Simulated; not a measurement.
**SrCuSb: elastic constants**

The task, for SrCuSb: get the elastic tensor.

Program: an electronic-structure code. Level of theory: DFT PBEsol, scalar-relativistic, plane waves, PAW. These are calculated values, not measurements.

2 further runs of the same task are left out: 2 set aside as unsound or not needed.

**The experiment to reproduce.**

“Vacancies tailoring lattice anharmonicity of Zintl-type thermoelectrics”, 2024, pmc:10960861 reports, for a powder of SrCuSb: debye temperature 279 ± 7 K.

The runs below are set against these values where they give the same quantity.

## (1) The system as given

Symmetry: P6_3/mmc, No. 194, hexagonal system. Conventional cell: a = 4.456 Å, b = 4.456 Å, c = 8.792 Å, α = 90.00°, β = 90.00°, γ = 120.00°. Around Sr (site symmetry -3m) lie 6 Cu at 3.38 Å and 6 Sb at 3.38 Å. Cu (site symmetry -6m2) is surrounded by 3 Sb at 2.57 Å. Sb (site symmetry -6m2) is surrounded by 3 Cu at 2.57 Å.

As a file:

```xyz
6
Lattice="4.4564 0.0000 0.0000 -2.2282 3.8594 0.0000 0.0000 0.0000 8.7916" Properties=species:S:1:pos:R:3 pbc="T T T"
Sr    0.0000    0.0000    0.0000
Sr    0.0000    0.0000    4.3958
Cu    0.0000    2.5729    6.5937
Cu    2.2282    1.2865    2.1979
Sb    0.0000    2.5729    2.1979
Sb    2.2282    1.2865    6.5937
```

It goes back to an entry of the Materials Project, which need not be the stable form.

This cell was relaxed beforehand with the same method: volume 25.20 Å³/atom, gap on the mesh none (metal).

## (2) Strained cells: the elastic tensor

The input, input.yaml:

```yaml
crystal:
  lattice:
    - [4.4564304665, 0.0, 0.0]
    - [-2.2282152332, 3.8593819942, 0.0]
    - [0.0, 0.0, 8.7915560169]
  atoms:
    - { symbol: Sr, position: [0.0, 0.0, 0.0] }
    - { symbol: Sr, position: [0.0, 0.0, 0.5] }
    - { symbol: Cu, position: [0.3333333333, 0.6666666667, 0.75] }
    - { symbol: Cu, position: [0.6666666667, 0.3333333333, 0.25] }
    - { symbol: Sb, position: [0.3333333333, 0.6666666667, 0.25] }
    - { symbol: Sb, position: [0.6666666667, 0.3333333333, 0.75] }
basis:
  ecutwfc: 420
kpoints:
  mp_grid: { grid: [9, 9, 4] }
hamiltonian:
  xc: pbesol
scf:
  occupations: { method: fermi_dirac, width: 0.15 }
output:
  forces: true
  stress: true
  eigenvalues: true
elastic:
  mode: relaxed_ion
  amplitude: 0.005
  stencil: two_point
```

Launch:

```console
dft run input.yaml --threads 2 --pin off --max-ram 7168MiB --backend cpu --events-out ev --progress --plain --runs-dir out
```

What it wrote:

```text
Warning: RAYON_NUM_THREADS=2 ignored (pool sized by the plan → 2); use --threads N
band count auto-derived: 57 (N_el = 88.0; filled up to band 44; 53 by the electrons, moments and atoms)
Engine: dft, x86_64-unknown-linux-gnu
Pseudopotentials: kind: paw
Pseudopotential: Sr, paw, valence charge 10, recommended cutoff 420 eV (normal), Sr.paw
Pseudopotential: Cu, paw, valence charge 19, recommended cutoff 420 eV (normal), Cu.paw
Pseudopotential: Sb, paw, valence charge 15, recommended cutoff 420 eV (normal), Sb.paw
Functional definition: PBEsol
  exchange = pbesol_x
  correlation = pbesol_c
Crystal: 6 atoms, lattice volume = 151.207 Å³
Basis set: ecut = 420 eV, 2975 PW (Γ), exchange–correlation on 60×60×120 points (8 copies of the dense FFT grid, shifted against one another)
Bands: 57, of which v1, the nominal top of the filled ones, is band 44 counted from 1 (43 counted from 0)
Symmetry: 24 space group operations
Space group: P63/mmc (ITA 194), of the structure as read, at distance tolerance 5.3e-5 Å
k-points: 36 of 324
Non-local potential: Sr, projectors of the file, l = 0: 3, l = 1: 2, l = 2: 2
Non-local potential: Cu, projectors of the file, l = 0: 3, l = 1: 2, l = 2: 3, l = 3: 1
Non-local potential: Sb, projectors of the file, l = 0: 2, l = 1: 2, l = 2: 2, l = 3: 2
PAW form: soft (Blöchl's): semilocal exchange-correlation on the pseudo side does not see the compensation charge
PAW frozen core: Sr, regenerated for the run's functional, and the local potential with it (the file was generated under x = pbe(κ = 0.804, μ = 0.2195149727645171), c = pbe(β = 0.06672455060314922))
PAW frozen core: Cu, regenerated for the run's functional, and the local potential with it (the file was generated under x = pbe(κ = 0.804, μ = 0.2195149727645171), c = pbe(β = 0.06672455060314922))
PAW frozen core: Sb, regenerated for the run's functional, and the local potential with it (the file was generated under x = pbe(κ = 0.804, μ = 0.2195149727645171), c = pbe(β = 0.06672455060314922))
PAW one-centre angular grid: Sr, 110 points (default); XC on 64 Gauss nodes
PAW one-centre angular grid: Cu, 590 points (default); XC on 64 Gauss nodes
PAW one-centre angular grid: Sb, 590 points (default); XC on 64 Gauss nodes
Initial density: superposition of atomic densities (neutral atoms: chi_scale 0, normalization atom), corrected by the library's trained network
Initial wavefunctions: pseudopotential atomic-orbital guess
Functional: x = pbesol(κ = 0.804, μ = 0.12345679012345678), c = pbesol(β = 0.046)
SCF iter   1: F=—  HF=-32982.432724 eV  |F-HF|=—  |Δ(HF+E_count)|=         —  Δρ=5.98e-3  dr2=3.48e-2  ethr=1.77e-3  ⟨swp⟩=9.8  Hψ=10294  notcnv=0  defer=3
preconditioner: auto → Kerker (q_TF=auto, 2.493 Å⁻¹)  [metal: Δε(μ)=0.318 eV  Ē_g=10.816 eV  σ=0.150 eV  W_gap=0.47  n_scr=36 (ndim 8)  ℏωp=20.9 eV  f_vac=0.000  D(μ)=0.85/eV (n_scr^D=2)]
SCF iter   2: F=—  HF=-32982.430252 eV  |F-HF|=—  |Δ(HF+E_count)|=   2.47e-3  Δρ=1.96e-3  dr2=1.00e-2  ethr=3.95e-5  ⟨swp⟩=2.3  Hψ=3290  notcnv=0  defer=4
SCF iter   3: F=—  HF=-32982.428744 eV  |F-HF|=—  |Δ(HF+E_count)|=   1.51e-3  Δρ=1.30e-3  dr2=4.47e-3  ethr=1.14e-5  ⟨swp⟩=1.0  Hψ=2016  notcnv=0  defer=4
SCF iter   4: F=—  HF=-32982.427793 eV  |F-HF|=—  |Δ(HF+E_count)|=   9.51e-4  Δρ=5.16e-4  dr2=3.44e-4  ethr=5.08e-6  ⟨swp⟩=2.0  Hψ=2650  notcnv=0  defer=4
SCF iter   5: F=—  HF=-32982.427776 eV  |F-HF|=—  |Δ(HF+E_count)|=   1.70e-5  Δρ=1.23e-4  dr2=5.18e-5  ethr=3.91e-7  ⟨swp⟩=2.0  Hψ=2504  notcnv=0  defer=4
SCF iter   6: F=—  HF=-32982.427749 eV  |F-HF|=—  |Δ(HF+E_count)|=   2.74e-5  Δρ=3.80e-5  dr2=5.79e-6  ethr=5.88e-8  ⟨swp⟩=2.0  Hψ=2848  notcnv=0  defer=4
SCF iter   7: F=—  HF=-32982.427744 eV  |F-HF|=—  |Δ(HF+E_count)|=   4.56e-6  Δρ=2.25e-5  dr2=1.28e-6  ethr=6.58e-9  ⟨swp⟩=2.0  Hψ=3077  notcnv=0  defer=4
SCF iter   8: F=—  HF=-32982.427744 eV  |F-HF|=—  |Δ(HF+E_count)|=   2.69e-7  Δρ=9.19e-6  dr2=1.67e-7  ethr=1.45e-9  ⟨swp⟩=2.0  Hψ=2610  notcnv=0  defer=4
SCF iter   9: F=—  HF=-32982.427744 eV  |F-HF|=—  |Δ(HF+E_count)|=   1.47e-8  Δρ=3.41e-6  dr2=3.21e-8  ethr=1.90e-10  ⟨swp⟩=2.4  Hψ=2893  notcnv=0  defer=4
SCF iter  10: F=—  HF=-32982.427744 eV  |F-HF|=—  |Δ(HF+E_count)|=   3.14e-9  Δρ=7.45e-7  dr2=1.68e-9  ethr=3.65e-11  ⟨swp⟩=2.2  Hψ=2680  notcnv=0  defer=4
SCF iter  11: F=—  HF=-32982.427744 eV  |F-HF|=—  |Δ(HF+E_count)|=  2.62e-10  Δρ=1.98e-7  dr2=6.99e-11  ethr=1.91e-12  ⟨swp⟩=2.0  Hψ=2794  notcnv=0  defer=4
SCF iter  12: F=—  HF=-32982.427744 eV  |F-HF|=—  |Δ(HF+E_count)|=    0.00e0  Δρ=8.25e-8  dr2=1.04e-11  ethr=7.94e-14 (applied; sched 1.00e-12)  ⟨swp⟩=2.0  Hψ=3298  notcnv=0  defer=34
SCF iter  13: F=—  HF=-32982.427744 eV  |F-HF|=—  |Δ(HF+E_count)|=  1.46e-11  Δρ=3.56e-8  dr2=1.43e-12  ethr=1.18e-14 (applied; sched 1.00e-12)  ⟨swp⟩=2.1  Hψ=3539  notcnv=0  defer=36
SCF iter  14: F=—  HF=-32982.427744 eV  |F-HF|=—  |Δ(HF+E_count)|=  1.46e-11  Δρ=8.43e-9  dr2=1.25e-13  ethr=1.62e-15 (applied; sched 1.00e-12)  ⟨swp⟩=2.0  Hψ=3533  notcnv=0  defer=36
SCF iter  15: F=-32982.427744 eV  HF=-32982.427744 eV  |F-HF|=1.46e-11  |Δ(HF+E_count)|=    0.00e0  Δρ=2.26e-9  dr2=8.84e-15  ethr=1.00e-12  ⟨swp⟩=8.3  Hψ=7439  notcnv=0
SCF 1 converged in 15 iterations: F = -32982.427744 eV  dr2 = 8.84e-15
Crystal: 6 atoms, lattice volume = 150.451 Å³
Basis set: ecut = 420 eV, 2967 PW (Γ), exchange–correlation on 60×60×120 points (8 copies of the dense FFT grid, shifted against one another)
Symmetry: 8 space group operations
k-points: 75 of 324
Initial density: handed on by an earlier stage of this run
Initial wavefunctions: pseudopotential atomic-orbital guess (no wavefunctions were taken with the density)
iter 1 solved again at ethr=4.16e-4 eV; its pass at ethr=3.10e-3 eV (dr2=3.66e-1 eV) is discarded
SCF iter   1: F=—  HF=-32982.513700 eV  |F-HF|=—  |Δ(HF+E_count)|=         —  Δρ=2.42e-2  dr2=4.41e-1  ethr=4.16e-4  ⟨swp⟩=1.1  Hψ=26013  notcnv=0
eigensolver tolerance schedule calibrated: the retry pair's looser diagonalisation under-reported the residual by θ = 0.17 (0.19/decade); ethr = c·dr2/N_el runs at the constant in force after the calibration composes with the one it found (an armed cap, an earlier calibration), c = 2.7e-2
preconditioner: auto → Kerker (q_TF=auto, 2.495 Å⁻¹)  [metal: Δε(μ)=0.234 eV  Ē_g=10.735 eV  σ=0.150 eV  W_gap=0.35  n_scr=36 (ndim 8)  ℏωp=21.0 eV  f_vac=0.000  D(μ)=0.96/eV (n_scr^D=2)]
SCF iter   2: F=—  HF=-32982.437184 eV  |F-HF|=—  |Δ(HF+E_count)|=   7.65e-2  Δρ=5.28e-3  dr2=1.79e-2  ethr=1.33e-4  ⟨swp⟩=2.0  Hψ=8060  notcnv=0
SCF iter   3: F=—  HF=-32982.427434 eV  |F-HF|=—  |Δ(HF+E_count)|=   9.75e-3  Δρ=3.30e-3  dr2=8.73e-3  ethr=5.41e-6  ⟨swp⟩=2.0  Hψ=8239  notcnv=0
SCF iter   4: F=—  HF=-32982.426002 eV  |F-HF|=—  |Δ(HF+E_count)|=   1.43e-3  Δρ=5.59e-4  dr2=4.07e-4  ethr=2.64e-6  ⟨swp⟩=2.2  Hψ=7415  notcnv=0
SCF iter   5: F=—  HF=-32982.426191 eV  |F-HF|=—  |Δ(HF+E_count)|=   1.88e-4  Δρ=1.93e-4  dr2=4.82e-5  ethr=1.23e-7  ⟨swp⟩=2.0  Hψ=7509  notcnv=0
SCF iter   6: F=—  HF=-32982.426160 eV  |F-HF|=—  |Δ(HF+E_count)|=   3.02e-5  Δρ=4.50e-5  dr2=4.39e-6  ethr=1.46e-8  ⟨swp⟩=2.0  Hψ=6744  notcnv=0
SCF iter   7: F=—  HF=-32982.426166 eV  |F-HF|=—  |Δ(HF+E_count)|=   5.22e-6  Δρ=2.56e-5  dr2=1.36e-6  ethr=1.33e-9  ⟨swp⟩=2.0  Hψ=7510  notcnv=0
SCF iter   8: F=—  HF=-32982.426166 eV  |F-HF|=—  |Δ(HF+E_count)|=   1.33e-7  Δρ=4.25e-6  dr2=6.47e-8  ethr=4.12e-10  ⟨swp⟩=2.0  Hψ=5627  notcnv=0
SCF iter   9: F=—  HF=-32982.426166 eV  |F-HF|=—  |Δ(HF+E_count)|=   7.12e-9  Δρ=1.31e-6  dr2=5.20e-9  ethr=1.96e-11  ⟨swp⟩=2.8  Hψ=8103  notcnv=0
SCF iter  10: F=—  HF=-32982.426166 eV  |F-HF|=—  |Δ(HF+E_count)|=  6.69e-10  Δρ=4.71e-7  dr2=7.35e-10  ethr=1.58e-12  ⟨swp⟩=2.0  Hψ=6806  notcnv=0
SCF iter  11: F=—  HF=-32982.426166 eV  |F-HF|=—  |Δ(HF+E_count)|=  1.02e-10  Δρ=1.96e-7  dr2=1.07e-10  ethr=2.23e-13 (applied; sched 1.00e-12)  ⟨swp⟩=2.0  Hψ=6880  notcnv=0  defer=4
SCF iter  12: F=—  HF=-32982.426166 eV  |F-HF|=—  |Δ(HF+E_count)|=  7.28e-12  Δρ=5.78e-8  dr2=8.90e-12  ethr=3.25e-14 (applied; sched 1.00e-12)  ⟨swp⟩=2.0  Hψ=6784  notcnv=0  defer=78
SCF iter  13: F=—  HF=-32982.426166 eV  |F-HF|=—  |Δ(HF+E_count)|=    0.00e0  Δρ=1.90e-8  dr2=9.22e-13  ethr=2.70e-15 (applied; sched 1.00e-12)  ⟨swp⟩=2.0  Hψ=6788  notcnv=0  defer=79
SCF iter  14: F=-32982.426166 eV  HF=-32982.426166 eV  |F-HF|=0.00e0  |Δ(HF+E_count)|=  7.28e-12  Δρ=6.62e-9  dr2=8.99e-14  ethr=1.00e-12  ⟨swp⟩=5.0  Hψ=15791  notcnv=0
SCF 2 converged in 14 iterations: F = -32982.426166 eV  dr2 = 8.99e-14
relax step   1: F+E_penalty+E_count = -32982.42616556 eV  Δ(F+E_penalty+E_count) = +0.000e0 eV  max|allowed force component| = 2.288e-2 eV/Å  Δτ_max = 0.0000 Å  (14 SCF iters, accepted)
[... from here on, the SCF cycles and remarks between the steps are left out ...]
relax step   2: F+E_penalty+E_count = -32982.42625427 eV  Δ(F+E_penalty+E_count) = -8.871e-5 eV  max|allowed force component| = 7.621e-3 eV/Å  Δτ_max = 0.0039 Å  (10 SCF iters, accepted)
relax step   3: F+E_penalty+E_count = -32982.42626453 eV  Δ(F+E_penalty+E_count) = -1.026e-5 eV  max|allowed force component| = 6.130e-4 eV/Å  Δτ_max = 0.0016 Å  (10 SCF iters, accepted)
relax step   4: F+E_penalty+E_count = -32982.42626458 eV  Δ(F+E_penalty+E_count) = -5.322e-8 eV  max|allowed force component| = 1.913e-4 eV/Å  Δτ_max = 0.0002 Å  (8 SCF iters, accepted)
relax step   5: F+E_penalty+E_count = -32982.42626459 eV  Δ(F+E_penalty+E_count) = -9.139e-9 eV  max|allowed force component| = 3.882e-6 eV/Å  Δτ_max = 0.0001 Å  (7 SCF iters, accepted)
relax step   1: F+E_penalty+E_count = -32982.42614317 eV  Δ(F+E_penalty+E_count) = +0.000e0 eV  max|allowed force component| = 2.088e-2 eV/Å  Δτ_max = 0.0000 Å  (15 SCF iters, accepted)
relax step   2: F+E_penalty+E_count = -32982.42622913 eV  Δ(F+E_penalty+E_count) = -8.596e-5 eV  max|allowed force component| = 7.797e-4 eV/Å  Δτ_max = 0.0051 Å  (11 SCF iters, accepted)
relax step   3: F+E_penalty+E_count = -32982.42622924 eV  Δ(F+E_penalty+E_count) = -1.083e-7 eV  max|allowed force component| = 8.400e-6 eV/Å  Δτ_max = 0.0001 Å  (8 SCF iters, accepted)
relax step   1: F+E_penalty+E_count = -32982.42735833 eV  Δ(F+E_penalty+E_count) = +0.000e0 eV  max|allowed force component| = 2.438e-4 eV/Å  Δτ_max = 0.0000 Å  (13 SCF iters, accepted)
relax step   2: F+E_penalty+E_count = -32982.42735834 eV  Δ(F+E_penalty+E_count) = -1.011e-8 eV  max|allowed force component| = 2.449e-5 eV/Å  Δτ_max = 0.0001 Å  (7 SCF iters, accepted)
relax step   1: F+E_penalty+E_count = -32982.42735833 eV  Δ(F+E_penalty+E_count) = +0.000e0 eV  max|allowed force component| = 2.438e-4 eV/Å  Δτ_max = 0.0000 Å  (13 SCF iters, accepted)
relax step   2: F+E_penalty+E_count = -32982.42735834 eV  Δ(F+E_penalty+E_count) = -1.009e-8 eV  max|allowed force component| = 2.449e-5 eV/Å  Δτ_max = 0.0001 Å  (7 SCF iters, accepted)
iter 1 solved again at ethr=1.00e-12 eV; its pass at ethr=3.10e-3 eV (dr2=1.04e-11 eV) is discarded
SCF iter   1: F=—  HF=-32982.427373 eV  |F-HF|=—  |Δ(HF+E_count)|=         —  Δρ=1.71e-7  dr2=1.14e-11  ethr=1.00e-12  ⟨swp⟩=2.0  Hψ=21003  notcnv=0
SCF iter   2: F=—  HF=-32982.427358 eV  |F-HF|=—  |Δ(HF+E_count)|=   1.47e-5  Δρ=8.17e-8  dr2=2.64e-12  ethr=1.29e-14 (applied; sched 1.00e-12)  ⟨swp⟩=3.0  Hψ=13227  notcnv=0
SCF iter   3: F=—  HF=-32982.427358 eV  |F-HF|=—  |Δ(HF+E_count)|=  7.28e-12  Δρ=5.22e-8  dr2=9.48e-13  ethr=3.00e-15 (applied; sched 1.00e-12)  ⟨swp⟩=2.0  Hψ=5907  notcnv=0
SCF iter   4: F=—  HF=-32982.427358 eV  |F-HF|=—  |Δ(HF+E_count)|=    0.00e0  Δρ=3.67e-8  dr2=4.98e-13  ethr=1.08e-15 (applied; sched 1.00e-12)  ⟨swp⟩=1.0  Hψ=5415  notcnv=0
SCF iter   5: F=—  HF=-32982.427358 eV  |F-HF|=—  |Δ(HF+E_count)|=  7.28e-12  Δρ=1.67e-8  dr2=1.21e-13  ethr=5.66e-16 (applied; sched 1.00e-12)  ⟨swp⟩=1.9  Hψ=6361  notcnv=0
iter 6 did not close the SCF: its close was put off for the readings that it lacked (scf_convergence_deferred on its scf_iter line)
SCF iter   6: F=-32982.427358 eV  HF=-32982.427358 eV  |F-HF|=7.28e-12  |Δ(HF+E_count)|=  7.28e-12  Δρ=5.79e-9  dr2=1.68e-14  ethr=1.38e-16 (applied; sched 1.00e-12)  ⟨swp⟩=2.0  Hψ=7527  notcnv=0
iter 7 did not close the SCF: its close was put off for the readings that it lacked (scf_convergence_deferred on its scf_iter line)
SCF iter   7: F=-32982.427358 eV  HF=-32982.427358 eV  |F-HF|=7.28e-12  |Δ(HF+E_count)|=  7.28e-12  Δρ=4.28e-9  dr2=7.76e-15  ethr=1.14e-16 (applied; sched 1.00e-12)  ⟨swp⟩=1.0  Hψ=5415  notcnv=0
iter 8 did not close the SCF: its close was put off for the readings that it lacked (scf_convergence_deferred on its scf_iter line)
SCF iter   8: F=-32982.427358 eV  HF=-32982.427358 eV  |F-HF|=7.28e-12  |Δ(HF+E_count)|=  7.28e-12  Δρ=3.23e-9  dr2=4.15e-15  ethr=1.14e-16 (applied; sched 1.00e-12)  ⟨swp⟩=1.0  Hψ=5415  notcnv=0
iter 9 did not close the SCF: its close was put off for the readings that it lacked (scf_convergence_deferred on its scf_iter line)
SCF iter   9: F=-32982.427358 eV  HF=-32982.427358 eV  |F-HF|=0.00e0  |Δ(HF+E_count)|=    0.00e0  Δρ=2.36e-9  dr2=2.19e-15  ethr=1.14e-16 (applied; sched 1.00e-12)  ⟨swp⟩=1.0  Hψ=5415  notcnv=0
SCF iter  10: F=-32982.427358 eV  HF=-32982.427358 eV  |F-HF|=7.28e-12  |Δ(HF+E_count)|=    0.00e0  Δρ=5.62e-11  dr2=7.59e-18  ethr=1.00e-12  ⟨swp⟩=2.0  Hψ=12506  notcnv=0
SCF 19 converged in 10 iterations: F = -32982.427358 eV  dr2 = 7.59e-18
SCF converged after 15 iterations
Free energy (F): -32982.427744 eV
Harris-Foulkes:  -32982.427744 eV  (|F-HF|=1.46e-11)
Internal energy: -32982.357750 eV  (E = F + TS)
E sigma→0 (E₀):  -32982.392747 eV
Entropy (-TS):   -0.069994 eV (-11.666 meV/atom)
Fermi energy:    10.437099 eV
--- Per-component energies (eV) ---
  E_band       = -1425.816899
  E_kinetic    = 1511.414953
  E_local      = -16059.599744  (includes V_loc(G=0)·N_el)
  E_nonlocal   = 1928.411561
  E_hartree    = 6966.990360
  E_xc         = -796.987072
  E_vxc        = -748.137282  (∫ρ·V_xc dr)
  E_paw        = -17552.601576  (= ΣΔE_a)
  E_vpaw       = -1991.887633  (= ΣTr[D̂ρ^β])
  E_aug_tail   = 0.000525  (compensation charges beyond the density's cutoff)
  E_ewald      = -8981.331570
  E_core_change = 1.344813  (= ΣΔE_core)
  E_smearing   = -0.069994  (= −TS)
  E_closure    = 0.000000  (closes the sum)
  Σ components = -32982.427744   (vs F -32982.427744, Δ=0.00e0)
--- Forces (eV/Å), atoms counted from 1 ---
  atom   1  Sr    -0.00000000     0.00000000     0.00000000
  atom   2  Sr     0.00000000     0.00000000     0.00000000
  atom   3  Cu     0.00000000     0.00000000     0.00000000
  atom   4  Cu    -0.00000000    -0.00000000    -0.00000000
  atom   5  Sb     0.00000000     0.00000000     0.00000000
  atom   6  Sb    -0.00000000    -0.00000000    -0.00000000
  max |Σ_I F_I| component: 4.63e-17 eV/Å
--- Stress (GPa, compression-positive) ---
       -0.007445       0.000000       0.000000
        0.000000      -0.007445       0.000000
        0.000000       0.000000      -0.007817
  P = ⅓ Tr σ = -0.0076 GPa (-0.076 kbar)
--- Band table (eV; the first three rows and the last of 36) ---
  k-point 0: bands = ["-102.0579", "-102.0579", "-59.6042", "-59.6042", "-59.6042", "-59.6042", "-59.5678", "-59.5678", "-25.0106", "-25.0062", "-18.0364", "-18.0364", "-18.0362", "-18.0362", "-18.0118", "-18.0118", "-18.0116", "-18.0116", "-18.0103", "-18.0100", "-7.2290", "-7.0709", "-7.0368", "-7.0368", "-7.0243", "-7.0243", "-0.0209", "0.6474", "6.1934", "6.4958", "6.4958", "6.6456", "6.6456", "7.2457", "7.3573", "7.3573", "7.4563", "7.4563", "7.5744", "9.2497", "9.9809", "9.9809", "10.8471", "10.8471", "11.2565", "11.6295", "11.7750", "12.3652", "12.3652", "13.1171", "13.1171", "14.5799", "14.5799", "14.7427", "14.7427", "14.7920", "14.8923"]
[... 3 lines left out ...]
--- Elastic constants: 3 strain directions × 2 members + reference (group order 24) ---
  dense FFT box of the reference and of every strained cell: 30×30×60
  strains applied: 11, 33, 23; error gains: componentwise 1.00 (the most a stress slope's error grows in a printed constant), spectral 1.41 (1 for all six strains in a standard setting)
  C = ∂σ_k/∂η_j (tension-positive GPa; Voigt order 11 22 33 23 13 12):
       127.362     39.854     29.878     -0.000      0.000      0.000
        39.854    127.362     29.878      0.000      0.000     -0.000
        29.905     29.905     64.701      0.000     -0.000     -0.000
        -0.000      0.000     -0.000     32.660      0.000     -0.000
         0.000     -0.000      0.000     -0.000     32.660      0.000
        -0.000     -0.000     -0.000     -0.000      0.000     43.754
  reference stress σ⁰ (GPa):      0.007      0.007      0.008     -0.000     -0.000     -0.000
  C* (energy form; C + prestress term) asymmetry max|C*_kj − C*_jk| = 2.742e-2 GPa — a small one proves nothing (zero by symmetry where the batch's group is 432, −43m or m−3m); a large one is finite-difference/SCF noise where every solve meets its electron count
  moduli (Voigt/Reuss/Hill, GPa): K = 57.63/51.01/54.32   G = 36.47/34.43/35.45   E = 87.34   ν = 0.232
  mechanically stable: yes (min eigenvalue of sym C = 32.66 GPa)
  the stresses are not corrected for the forces that the relaxations left standing (`elastic.f_tol`)
  strain η (Voigt 11):  stress-route row diagonal C_11 = 127.36 GPa, energy-path curvature d²(F+E_count+ΔE)/dδ²/Ω₀ = 127.36 GPa
         δ    σ_11 (GPa)             F (eV)   n_scf  n_hpsi   n_pw
    -5.000e-3      -0.6374      -32982.4262646      10   70407   2973   relax 5 steps, max|allowed force component| 3.88e-6 eV/Å
     5.000e-3       0.6363      -32982.4262292      10   69968   3005   relax 3 steps, max|allowed force component| 8.40e-6 eV/Å
  strain η (Voigt 33):  stress-route row diagonal C_33 = 64.70 GPa, energy-path curvature d²(F+E_count+ΔE)/dδ²/Ω₀ = 64.69 GPa
         δ    σ_33 (GPa)             F (eV)   n_scf  n_hpsi   n_pw
    -5.000e-3      -0.3180      -32982.4270177      10   41595   2975   relax 0 steps, max|allowed force component| 6.17e-17 eV/Å
     5.000e-3       0.3290      -32982.4269520      10   37432   3017   relax 0 steps, max|allowed force component| 1.70e-16 eV/Å
  strain η (Voigt 23):  stress-route row diagonal C_44 = 32.66 GPa, energy-path curvature d²(F+E_count+ΔE)/dδ²/Ω₀ = 32.65 GPa
         δ    σ_23 (GPa)             F (eV)   n_scf  n_hpsi   n_pw
    -5.000e-3      -0.1633      -32982.4273583      10   90320   2989   relax 2 steps, max|allowed force component| 2.45e-5 eV/Å
     5.000e-3       0.1633      -32982.4273583      10   90287   2989   relax 2 steps, max|allowed force component| 2.45e-5 eV/Å
```

Wall time 2.8 min (2 threads of Intel Xeon 6975P-C (Granite Rapids), shared host); peak memory 0.98 GiB.

What follows for a polycrystal (Hill averages; density 5.995 g/cm³):

| quantity | value |
| --- | --- |
| bulk modulus B | 54.3 GPa |
| shear modulus G | 35.4 GPa |
| B/G | 1.53 |
| universal anisotropy index | 0.43 |
| sound speeds v_l, v_t | 4117, 2432 m/s |
| Debye temperature Θ | 274 K |

Young's modulus by Cartesian direction:

```csv
direction,E (GPa)
"(1, 0, 0)",108
"(0, 1, 0)",108
"(0, 0, 1)",54
"(1, 1, 0)",108
"(1, 0, 1)",77
"(0, 1, 1)",77
"(1, 1, 1)",87
```

## (3) Outcome

```
                    quantity            value
 C11, C12, C44 (relaxed-ion)  127, 40, 33 GPa
 C33, C13, C66 (relaxed-ion)   65, 30, 44 GPa
B, G, E (Hill) (relaxed-ion)   54, 35, 87 GPa
 Poisson ratio (relaxed-ion)             0.23
           Debye temperature            274 K
```

The tensor is positive definite (least eigenvalue 33 GPa), so the crystal resists every homogeneous strain. B/G = 1.53 lies under 1.75, which by Pugh's rule of thumb suggests brittle behaviour; Young's modulus ranges from about 54 to 108 GPa with direction. Measured Debye temperature of SrCuSb: 279 K (powder; “Vacancies tailoring lattice anharmonicity of Zintl-type thermoelectrics”, 2024, pmc:10960861). This calculation gives 274 K (-1.9 %). Spin-orbit coupling is left out for Sb.
